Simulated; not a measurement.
## LiPt2: structures and pressure

The calculation used an electronic-structure code, DFT PBE, scalar-relativistic, plane waves, PAW. Settings: cutoff 420 eV, Γ-centred meshes no coarser than 0.19 Å⁻¹ for metals and 0.3 Å⁻¹ for insulators (2π included), Gaussian smearing.

All energies are static (0 K, no zero-point motion). Larger cells and other orderings weren't all tried, so the list isn't exhaustive. For metals, differences of a few meV/atom aren't resolved. Spin–orbit coupling is left out.  Against the elements the lowest lies at -0.43 eV/atom.

4 of the 6 relaxed structures, chosen for unlike contacts. Contacts of a pair count up to 1.25 times its shortest distance.

| cell | type or group | contacts | shortest Li–Pt (Å) | V (Å³/atom) | gap on mesh (eV) | ΔE (meV/atom) |
| --- | --- | --- | --- | --- | --- | --- |
| A | cubic Laves (C15) | Li: 4 Li + 12 Pt; Pt: 6 Li + 6 Pt | 3.08 | 17.15 | 0.00 | 0 |
| B | P6/mmm | Li: 2 Li + 12 Pt; Pt: 6 Li + 5 Pt | 2.90 | 15.54 | 0.00 | 123 |
| C | R-3m | Li: 6 Li + 6 Pt; Pt: 3 Li + 9 Pt | 2.66 | 14.68 | 0.00 | 60 |
| D | P-6m2 | Li: 6 Li + 6 Pt; Pt: 3 Li + 7 Pt | 2.64 | 15.22 | 0.00 | 107 |

**Question.** With H = E + PV at fixed volumes, which structure takes over first under pressure?

**Answer.** Enthalpies over A in meV/atom, with 1 GPa Å³ = 6.24 meV:

| P (GPa) | C | D | B |
| --- | --- | --- | --- |
| 0 | 60 | 107 | 123 |
| 2 | 30 | 83 | 103 |
| 7 | -48 | 23 | 53 |

C (R-3m) crosses zero first, at 60 / (6.24 × 2.47) = 3.9 GPa. This holds only while the pressure stays small beside the bulk moduli; compression, and phases that weren't computed, would shift it.

Run times: 11 of the runs behind this took 3.3 s to 16 min of wall time each (median 48 s), on 1 to 4 threads of Arm Neoverse V1 (where recorded). Launch command of the longest: `dft run input.yaml --threads 1 --pin off --max-ram 2560MiB --backend cpu --events-out ev --progress --plain --runs-dir out`. Some hosts were shared, and the program was a development build.
